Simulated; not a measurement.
**Cu, Cu107 defect cell: relaxing cell and atoms, single point and relaxing the atoms, part 1 of 2**

The task, for Cu, Cu107 defect cell: 3 runs in a chain (relaxing cell and atoms, single point and relaxing the atoms).

Program: an electronic-structure code. Level of theory: DFT PBE, scalar-relativistic, plane waves, PAW. These are calculated values, not measurements.

**What was measured.**

“Multiple origins of extra electron diffractions in fcc metals”, 2023, arxiv:2311.10326 quotes, for a bulk crystal of Cu at 300 K: lattice constant a 3.615 Å.

How close the calculation comes is told below.

**1. The system as given**

Symmetry: Fm-3m, No. 225, cubic system. Conventional cell: a = 3.610 Å, b = 3.610 Å, c = 3.610 Å, α = 90.00°, β = 90.00°, γ = 90.00°. Cu (site symmetry m-3m) has 12 Cu at 2.55 Å as nearest neighbours.

As a file:

```
Cu
1.0
     0.00000    1.80500    1.80500
     1.80500    0.00000    1.80500
     1.80500    1.80500    0.00000
Cu
1
Direct
  0.00000 0.00000 0.00000
```

**2. Relaxing cell and atoms: Cu, no spin**

input.yaml reads:

```yaml
crystal:
  lattice:
    - [0.0, 1.805, 1.805]
    - [1.805, 0.0, 1.805]
    - [1.805, 1.805, 0.0]
  atoms:
    - { symbol: Cu, position: [0.0, 0.0, 0.0] }
scf:
  occupations: { method: gaussian, width: 0.1 }
output:
  forces: true
  stress: true
  eigenvalues: true
  write_density: true
  write_potential: true
  elf: true
  volumetric_format: npy
kpoints:
  mp_grid: { grid: [38, 38, 38] }
hamiltonian:
  xc: pbe
relax:
  f_tol: 0.003
  max_steps: 60
  cell: { stress_tol: 0.02 }
```

Launch:

```sh
> dft run input.yaml --threads 8 --pin off --max-ram 24576MiB --backend cpu --events-out ev --progress --plain --runs-dir out
```

Standard output:

```text
Warning: RAYON_NUM_THREADS=8 ignored (pool sized by the plan → 8); use --threads N
Engine: dft, x86_64-unknown-linux-gnu
Pseudopotentials: kind: paw
Pseudopotential: Cu, paw, valence charge 19, recommended cutoff 420 eV (normal), Cu.paw
Functional definition: PBE
  parameter kappa = 0.804
  parameter beta = 0.06672455060314922
  exchange = pbe_x(kappa = kappa, mu = beta*pi^2/3)
  correlation = pbe_c(beta = beta)
Crystal: 1 atoms, lattice volume = 11.761 Å³
Basis set: ecut = 420 eV, 259 PW (Γ), exchange–correlation on 36×36×36 points (8 copies of the dense FFT grid, shifted against one another)
Bands: 14, of which v1, the nominal top of the filled ones, is band 10 counted from 1 (9 counted from 0)
Symmetry: 48 space group operations
Space group: Fm-3m (ITA 225), of the structure as read, at distance tolerance 2.3e-5 Å
k-points: 1440 of 54872
Non-local potential: Cu, projectors of the file, l = 0: 3, l = 1: 2, l = 2: 3, l = 3: 1
PAW form: soft (Blöchl's): semilocal exchange-correlation on the pseudo side does not see the compensation charge
PAW one-centre angular grid: Cu, 590 points (default); XC on 64 Gauss nodes
Initial density: superposition of atomic densities (neutral atoms: chi_scale 0, normalization atom), corrected by the library's trained network
Initial wavefunctions: pseudopotential atomic-orbital guess
Functional: x = pbe(κ = 0.804, μ = 0.2195149727645171), c = pbe(β = 0.06672455060314922)
SCF iter   1: F=—  HF=-6625.173455 eV  |F-HF|=—  |Δ(HF+E_count)|=         —  Δρ=7.71e-4  dr2=2.02e-5  ethr=1.77e-3  ⟨swp⟩=5.3  Hψ=100585  notcnv=0
preconditioner: auto → none  [metal: Δε(μ)=0.009 eV  Ē_g=17.087 eV  σ=0.100 eV  W_gap=0.05  n_scr=0 (ndim 8)  ℏωp=35.9 eV  f_vac=0.000  D(μ)=0.30/eV (n_scr^D=0)]
SCF iter   2: F=—  HF=-6625.173578 eV  |F-HF|=—  |Δ(HF+E_count)|=   1.23e-4  Δρ=3.78e-4  dr2=4.14e-6  ethr=1.06e-7  ⟨swp⟩=3.0  Hψ=50185  notcnv=0
SCF iter   3: F=—  HF=-6625.173592 eV  |F-HF|=—  |Δ(HF+E_count)|=   1.41e-5  Δρ=7.23e-5  dr2=1.68e-7  ethr=2.18e-8  ⟨swp⟩=2.0  Hψ=27032  notcnv=0
iter 4 did not close the SCF: its close was put off for the readings that it lacked (scf_convergence_deferred on its scf_iter line)
SCF iter   4: F=-6625.173592 eV  HF=-6625.173592 eV  |F-HF|=8.14e-9  |Δ(HF+E_count)|=   2.58e-7  Δρ=2.85e-5  dr2=4.04e-8  ethr=8.82e-10  ⟨swp⟩=2.5  Hψ=32052  notcnv=0
iter 5 did not close the SCF: its close was put off for the readings that it lacked (scf_convergence_deferred on its scf_iter line)
SCF iter   5: F=-6625.173592 eV  HF=-6625.173592 eV  |F-HF|=7.04e-10  |Δ(HF+E_count)|=   2.69e-8  Δρ=2.17e-6  dr2=1.31e-10  ethr=2.13e-10  ⟨swp⟩=2.0  Hψ=27033  notcnv=0
SCF iter   6: F=-6625.173592 eV  HF=-6625.173592 eV  |F-HF|=1.82e-12  |Δ(HF+E_count)|=  1.78e-10  Δρ=8.23e-8  dr2=4.33e-13  ethr=1.00e-12  ⟨swp⟩=4.8  Hψ=100553  notcnv=0
SCF 1 converged in 6 iterations: F = -6625.173592 eV  dr2 = 4.33e-13
relax step   1: F+E_penalty+E_count = -6625.17359224 eV  Δ(F+E_penalty+E_count) = +0.000e0 eV  max|allowed force component| = 0.000e0 eV/Å  Δτ_max = 0.0000 Å  P = +2.353 GPa  Ω = 11.761 Å³  (6 SCF iters, accepted)
Crystal: 1 atoms, lattice volume = 11.855 Å³
Initial density: handed on by an earlier stage of this run
Initial wavefunctions: those handed on with the density
iter 1 solved again at ethr=3.57e-6 eV; its pass at ethr=3.10e-3 eV (dr2=6.78e-4 eV) is discarded
SCF iter   1: F=—  HF=-6625.174697 eV  |F-HF|=—  |Δ(HF+E_count)|=         —  Δρ=2.99e-3  dr2=6.78e-4  ethr=3.57e-6  ⟨swp⟩=1.8  Hψ=119566  notcnv=0
preconditioner: auto → none  [metal: Δε(μ)=0.009 eV  Ē_g=17.009 eV  σ=0.100 eV  W_gap=0.05  n_scr=0 (ndim 8)  ℏωp=35.8 eV  f_vac=0.000  D(μ)=0.31/eV (n_scr^D=0)]
SCF iter   2: F=—  HF=-6625.174558 eV  |F-HF|=—  |Δ(HF+E_count)|=   1.39e-4  Δρ=2.34e-4  dr2=3.92e-6  ethr=3.57e-6  ⟨swp⟩=2.2  Hψ=27647  notcnv=0
SCF iter   3: F=—  HF=-6625.174547 eV  |F-HF|=—  |Δ(HF+E_count)|=   1.07e-5  Δρ=1.64e-4  dr2=2.69e-6  ethr=2.06e-8  ⟨swp⟩=2.4  Hψ=32960  notcnv=0
iter 4 did not close the SCF: its close was put off for the readings that it lacked (scf_convergence_deferred on its scf_iter line)
SCF iter   4: F=-6625.174546 eV  HF=-6625.174546 eV  |F-HF|=2.41e-8  |Δ(HF+E_count)|=   7.09e-7  Δρ=1.87e-5  dr2=1.02e-8  ethr=1.42e-8  ⟨swp⟩=2.3  Hψ=28350  notcnv=0
iter 5 did not close the SCF: its close was put off for the readings that it lacked (scf_convergence_deferred on its scf_iter line)
SCF iter   5: F=-6625.174546 eV  HF=-6625.174546 eV  |F-HF|=1.73e-11  |Δ(HF+E_count)|=   3.39e-8  Δρ=6.77e-7  dr2=4.37e-11  ethr=5.35e-11  ⟨swp⟩=2.0  Hψ=33916  notcnv=0
SCF iter   6: F=-6625.174546 eV  HF=-6625.174546 eV  |F-HF|=1.82e-12  |Δ(HF+E_count)|=  6.37e-12  Δρ=8.51e-8  dr2=4.89e-13  ethr=1.00e-12  ⟨swp⟩=4.0  Hψ=83303  notcnv=0
SCF 2 converged in 6 iterations: F = -6625.174546 eV  dr2 = 4.89e-13
relax step   2: F+E_penalty+E_count = -6625.17454649 eV  Δ(F+E_penalty+E_count) = -9.543e-4 eV  max|allowed force component| = 0.000e0 eV/Å  Δτ_max = 0.0000 Å  P = +1.174 GPa  Ω = 11.855 Å³  energy of the carried Pulay correction = -7.417e-5 eV  (6 SCF iters, accepted)
Crystal: 1 atoms, lattice volume = 11.950 Å³
iter 1 solved again at ethr=3.62e-6 eV; its pass at ethr=3.10e-3 eV (dr2=6.87e-4 eV) is discarded
SCF iter   1: F=—  HF=-6625.174979 eV  |F-HF|=—  |Δ(HF+E_count)|=         —  Δρ=3.00e-3  dr2=6.92e-4  ethr=3.62e-6  ⟨swp⟩=1.9  Hψ=120700  notcnv=0
preconditioner: auto → none  [metal: Δε(μ)=0.008 eV  Ē_g=16.915 eV  σ=0.100 eV  W_gap=0.04  n_scr=0 (ndim 8)  ℏωp=35.6 eV  f_vac=0.000  D(μ)=0.31/eV (n_scr^D=0)]
SCF iter   2: F=—  HF=-6625.174838 eV  |F-HF|=—  |Δ(HF+E_count)|=   1.41e-4  Δρ=2.33e-4  dr2=4.06e-6  ethr=3.62e-6  ⟨swp⟩=2.2  Hψ=27643  notcnv=0
SCF iter   3: F=—  HF=-6625.174828 eV  |F-HF|=—  |Δ(HF+E_count)|=   9.27e-6  Δρ=1.65e-4  dr2=2.74e-6  ethr=2.14e-8  ⟨swp⟩=2.4  Hψ=33030  notcnv=0
iter 4 did not close the SCF: its close was put off for the readings that it lacked (scf_convergence_deferred on its scf_iter line)
SCF iter   4: F=-6625.174828 eV  HF=-6625.174828 eV  |F-HF|=2.22e-8  |Δ(HF+E_count)|=   7.33e-7  Δρ=1.80e-5  dr2=9.81e-9  ethr=1.44e-8  ⟨swp⟩=2.2  Hψ=28267  notcnv=0
iter 5 did not close the SCF: its close was put off for the readings that it lacked (scf_convergence_deferred on its scf_iter line)
SCF iter   5: F=-6625.174828 eV  HF=-6625.174828 eV  |F-HF|=9.09e-13  |Δ(HF+E_count)|=   3.19e-8  Δρ=6.21e-7  dr2=3.11e-11  ethr=5.16e-11  ⟨swp⟩=2.0  Hψ=33898  notcnv=0
SCF iter   6: F=-6625.174828 eV  HF=-6625.174828 eV  |F-HF|=9.09e-13  |Δ(HF+E_count)|=  1.18e-11  Δρ=8.26e-8  dr2=4.49e-13  ethr=1.00e-12  ⟨swp⟩=4.0  Hψ=82843  notcnv=0
SCF 3 converged in 6 iterations: F = -6625.174828 eV  dr2 = 4.49e-13
relax step   3: F+E_penalty+E_count = -6625.17482755 eV  Δ(F+E_penalty+E_count) = -2.811e-4 eV  max|allowed force component| = 0.000e0 eV/Å  Δτ_max = 0.0000 Å  P = +0.037 GPa  Ω = 11.950 Å³  energy of the carried Pulay correction = -1.486e-4 eV  (6 SCF iters, accepted)
Crystal: 1 atoms, lattice volume = 11.953 Å³
iter 1 solved again at ethr=3.85e-9 eV; its pass at ethr=3.10e-3 eV (dr2=7.31e-7 eV) is discarded
SCF iter   1: F=—  HF=-6625.174827 eV  |F-HF|=—  |Δ(HF+E_count)|=         —  Δρ=9.77e-5  dr2=7.32e-7  ethr=3.85e-9  ⟨swp⟩=1.9  Hψ=120155  notcnv=0
preconditioner: auto → none  [metal: Δε(μ)=0.009 eV  Ē_g=16.895 eV  σ=0.100 eV  W_gap=0.05  n_scr=0 (ndim 8)  ℏωp=35.6 eV  f_vac=0.000  D(μ)=0.31/eV (n_scr^D=0)]
SCF iter   2: F=—  HF=-6625.174825 eV  |F-HF|=—  |Δ(HF+E_count)|=   1.01e-6  Δρ=7.55e-6  dr2=4.42e-9  ethr=3.85e-9  ⟨swp⟩=2.2  Hψ=27599  notcnv=0
iter 3 did not close the SCF: its close was put off for the readings that it lacked (scf_convergence_deferred on its scf_iter line)
SCF iter   3: F=-6625.174825 eV  HF=-6625.174825 eV  |F-HF|=1.80e-9  |Δ(HF+E_count)|=   5.75e-9  Δρ=5.34e-6  dr2=2.89e-9  ethr=2.33e-11  ⟨swp⟩=2.4  Hψ=32617  notcnv=0
iter 4 did not close the SCF: its close was put off for the readings that it lacked (scf_convergence_deferred on its scf_iter line)
SCF iter   4: F=-6625.174825 eV  HF=-6625.174825 eV  |F-HF|=2.00e-11  |Δ(HF+E_count)|=  7.71e-10  Δρ=5.71e-7  dr2=1.01e-11  ethr=1.52e-11  ⟨swp⟩=2.2  Hψ=28195  notcnv=0
iter 5 did not close the SCF: its close was put off for the readings that it lacked (scf_convergence_deferred on its scf_iter line)
SCF iter   5: F=-6625.174825 eV  HF=-6625.174825 eV  |F-HF|=9.09e-13  |Δ(HF+E_count)|=  3.18e-11  Δρ=1.94e-8  dr2=2.41e-14  ethr=1.00e-12  ⟨swp⟩=1.0  Hψ=20161  notcnv=0
SCF iter   6: F=-6625.174825 eV  HF=-6625.174825 eV  |F-HF|=0.00e0  |Δ(HF+E_count)|=  9.09e-13  Δρ=3.81e-9  dr2=5.62e-16  ethr=1.00e-12  ⟨swp⟩=3.0  Hψ=70822  notcnv=0
SCF 4 converged in 6 iterations: F = -6625.174825 eV  dr2 = 5.62e-16
relax step   4: F+E_penalty+E_count = -6625.17482549 eV  Δ(F+E_penalty+E_count) = +2.060e-6 eV  max|allowed force component| = 0.000e0 eV/Å  Δτ_max = 0.0000 Å  P = +0.001 GPa  Ω = 11.953 Å³  energy of the carried Pulay correction = -1.510e-4 eV  (6 SCF iters, accepted)
Initial wavefunctions: pseudopotential atomic-orbital guess (no wavefunctions were taken with the density)
iter 1 solved again at ethr=6.32e-9 eV; its pass at ethr=3.10e-3 eV (dr2=1.20e-6 eV) is discarded
SCF iter   1: F=—  HF=-6625.174800 eV  |F-HF|=—  |Δ(HF+E_count)|=         —  Δρ=6.91e-4  dr2=1.20e-6  ethr=6.32e-9  ⟨swp⟩=3.0  Hψ=161699  notcnv=0
preconditioner: auto → none  [metal: Δε(μ)=0.009 eV  Ē_g=16.894 eV  σ=0.100 eV  W_gap=0.05  n_scr=0 (ndim 8)  ℏωp=35.6 eV  f_vac=0.000  D(μ)=0.31/eV (n_scr^D=0)]
SCF iter   2: F=—  HF=-6625.174924 eV  |F-HF|=—  |Δ(HF+E_count)|=   1.24e-4  Δρ=3.46e-4  dr2=3.14e-7  ethr=6.29e-9  ⟨swp⟩=1.0  Hψ=20160  notcnv=0
SCF iter   3: F=—  HF=-6625.174966 eV  |F-HF|=—  |Δ(HF+E_count)|=   4.16e-5  Δρ=2.07e-5  dr2=1.55e-8  ethr=1.66e-9  ⟨swp⟩=1.2  Hψ=20384  notcnv=0
SCF iter   4: F=—  HF=-6625.174966 eV  |F-HF|=—  |Δ(HF+E_count)|=   5.91e-8  Δρ=2.11e-6  dr2=6.86e-11  ethr=8.17e-11  ⟨swp⟩=2.0  Hψ=27563  notcnv=0
iter 5 did not close the SCF: its close was put off for the readings that it lacked (scf_convergence_deferred on its scf_iter line)
SCF iter   5: F=-6625.174966 eV  HF=-6625.174966 eV  |F-HF|=2.73e-12  |Δ(HF+E_count)|=   1.14e-9  Δρ=1.80e-7  dr2=1.35e-12  ethr=1.00e-12  ⟨swp⟩=1.9  Hψ=26492  notcnv=0
SCF iter   6: F=-6625.174966 eV  HF=-6625.174966 eV  |F-HF|=3.64e-12  |Δ(HF+E_count)|=  1.82e-12  Δρ=1.01e-8  dr2=2.27e-15  ethr=1.00e-12  ⟨swp⟩=3.2  Hψ=74254  notcnv=0
SCF 5 converged in 6 iterations: F = -6625.174966 eV  dr2 = 2.27e-15
relax step   5: F+E_penalty+E_count = -6625.17496610 eV  Δ(F+E_penalty+E_count) = -1.406e-4 eV  max|allowed force component| = 0.000e0 eV/Å  Δτ_max = 0.0000 Å  P = -0.019 GPa  Ω = 11.953 Å³  stress off target by 1.95e-2 GPa  SCF on the basis re-selected at this cell (its energy is not comparable with the rows above)  (6 SCF iters)
basis re-selected at this cell: Δ(F+E_penalty+E_count) = -1.406e-4 eV, ΔP = -0.020 GPa vs the last step (what re-selecting the basis moved, of the pressure what is left beyond the Pulay correction that the steps carried, after the strain that the cell walked since its last selection, with what the two solves' SCF thresholds leave and, on support functions, any second-order correction that the steps lacked; it is no measure of the basis error at this ecutwfc). This SCF's stress stands 1.95e-2 GPa from its target on what of the cell is left free (relax.cell.stress_tol is 2.00e-2 GPa) and its largest allowed force component is 0.00e0 eV/Å (relax.f_tol is 3.00e-3 eV/Å): within both
SCF converged after 6 iterations
Free energy (F): -6625.174966 eV
Harris-Foulkes:  -6625.174966 eV  (|F-HF|=3.64e-12)
Internal energy: -6625.173406 eV  (E = F + TS)
E sigma→0 (E₀):  -6625.174186 eV
Entropy (-TS):   -0.001560 eV (-1.560 meV/atom)
Fermi energy:    16.539612 eV
--- Per-component energies (eV) ---
  E_band       = -363.638063
  E_kinetic    = 299.793078
  E_local      = -4072.372720  (includes V_loc(G=0)·N_el)
  E_nonlocal   = 389.873828
  E_hartree    = 1793.250814
  E_xc         = -89.486612
  E_vxc        = -115.475685  (∫ρ·V_xc dr)
  E_paw        = -1662.939856  (= ΣΔE_a)
  E_vpaw       = -451.958433  (= ΣTr[D̂ρ^β])
  E_aug_tail   = 0.000244  (compensation charges beyond the density's cutoff)
  E_ewald      = -3283.292182
  E_smearing   = -0.001560  (= −TS)
  E_closure    = 0.000000  (closes the sum)
  Σ components = -6625.174966   (vs F -6625.174966, Δ=0.00e0)
--- Forces (eV/Å), atoms counted from 1 ---
  atom   1  Cu     0.00000000     0.00000000    -0.00000000
  max |Σ_I F_I| component: 6.16e-32 eV/Å
--- Stress (GPa, compression-positive) ---
       -0.019476       0.000000       0.000000
        0.000000      -0.019476      -0.000000
        0.000000      -0.000000      -0.019476
  P = ⅓ Tr σ = -0.0195 GPa (-0.195 kbar)
--- Band table (eV; the first three rows and the last of 1440) ---
  k-point 0: bands = ["-96.0380", "-53.3526", "-53.3526", "-53.3526", "7.1920", "13.5435", "13.5435", "13.5435", "14.3612", "14.3612", "39.0203", "41.4284", "41.4284", "41.4284"]
  k-point 1: bands = ["-96.0379", "-53.3533", "-53.3527", "-53.3527", "7.2171", "13.5381", "13.5484", "13.5484", "14.3592", "14.3592", "38.9064", "40.9257", "41.3343", "41.3343"]
  k-point 2: bands = ["-96.0376", "-53.3554", "-53.3531", "-53.3531", "7.2923", "13.5221", "13.5627", "13.5627", "14.3536", "14.3536", "38.4173", "40.1955", "41.0975", "41.0975"]
  k-point 1439: bands = ["-96.0207", "-53.4234", "-53.4186", "-53.3925", "12.4286", "12.9433", "13.1327", "14.3248", "15.0695", "22.2811", "23.0145", "24.6922", "25.2242", "43.7328"]
--- Relaxed structure (4 steps of the walk, 4 accepted, 1 SCFs on fresh bases) ---
  F+E_penalty+E_count = -6625.17496610 eV   max|allowed force component| = 0.000e0 eV/Å   (the final SCF, on the basis selected at the relaxed cell)
  cell:  # Å, volume = 11.9530 Å³
    - [-1.9490800414676455e-34, 1.8147456048083563, 1.8147456048083563]
    - [1.8147456048083563, 2.7123906565518096e-34, 1.8147456048083563]
    - [1.8147456048083563, 1.8147456048083563, 8.877093463560286e-35]
  atoms:
    - { symbol: Cu, position: [0.0, 0.0, 0.0] }
```

Run time: 6.2 s. Hardware: 8 threads of AMD EPYC 9R45 (Zen 5), shared host; peak memory 0.65 GiB.

The steps of the relaxation:

```
step  energy from step 1 (eV/cell)  largest force component (eV/Å)  pressure (GPa)  volume (Å³)
   1                        0.0000                          0.0000            2.35        11.76
   2                       -0.0010                          0.0000            1.17        11.86
   3                       -0.0012                          0.0000            0.04        11.95
   4                       -0.0012                          0.0000            0.00        11.95
   5                       -0.0014                          0.0000           -0.02        11.95
```

Step 1 is the start. Step 5 repeats the geometry before it on a plane-wave basis chosen anew for that cell, so its energy need not be comparable with the rows above.

Lengths and angles in the start's conventional setting:

|  | before | after | change |
| --- | --- | --- | --- |
| a (Å) | 3.610 | 3.629 | +0.5 % |
| b (Å) | 3.610 | 3.629 | +0.5 % |
| c (Å) | 3.610 | 3.629 | +0.5 % |
| volume (Å³/atom) | 11.76 | 11.95 | +1.6 % |
| shortest distance (Å) | 2.553 | 2.566 | +0.5 % |
| space group (0.01 Å) | Fm-3m | Fm-3m | same |

Forces and stress were held to the start's 48 operations: a distortion of lower symmetry was not tested.

Axes a, b and c in the maps are those of this run's conventional cell (a, b, c = 3.629, 3.629, 3.629 Å).

Density in a lattice plane of the grid's cell (edges 3.63 and 3.63 Å, at 0.000 of the third edge), which holds Cu.

Ten even steps from '0' (0.15 e/Å³) to '9' (70.06 e/Å³):
```
653100000000000000000135
321000000000000000000012
100000000000000000000000
000000000000000000000000
000000000000000000000000
000000000000000000000000
000000000000100000000000
000000000012321000000000
000000000135653100000000
000000000147974100000000
000000000135653100000000
000000000012321000000000
000000000000100000000000
000000000000000000000000
000000000000000000000000
000000000000000000000000
100000000000000000000000
321000000000000000000012
653100000000000000000135
974100000000000000000147
```
Columns run along the first of these edges and rows up along the second, over one cell in 24 and 20 even steps from the bottom left corner. Atoms in the plane (fractional): Cu at (0.00, 0.00), Cu at (0.50, 0.50).

ELF in the same plane.

Ten even steps from '0' (0.17) to '9' (0.93):
```
975200000000000000000257
543100000000000000000134
211000000000000000000011
000000000000000000000000
000000000000000000000000
000000000000000000000000
000000000011211000000000
000000000134543100000000
000000000257975200000000
000000001369996310000000
000000000257975200000000
000000000134543100000000
000000000011211000000000
000000000000000000000000
000000000000000000000000
000000000000000000000000
211000000000000000000011
543100000000000000000134
975200000000000000000257
996310000000000000001369
```
Columns run along the first of these edges and rows up along the second, over one cell in 24 and 20 even steps from the bottom left corner. Atoms in the plane (fractional): Cu at (0.00, 0.00), Cu at (0.50, 0.50).

Both are smooth fields of the valence electrons: close to the nuclei they are not physical.

(Continued in part 2 of 2.)
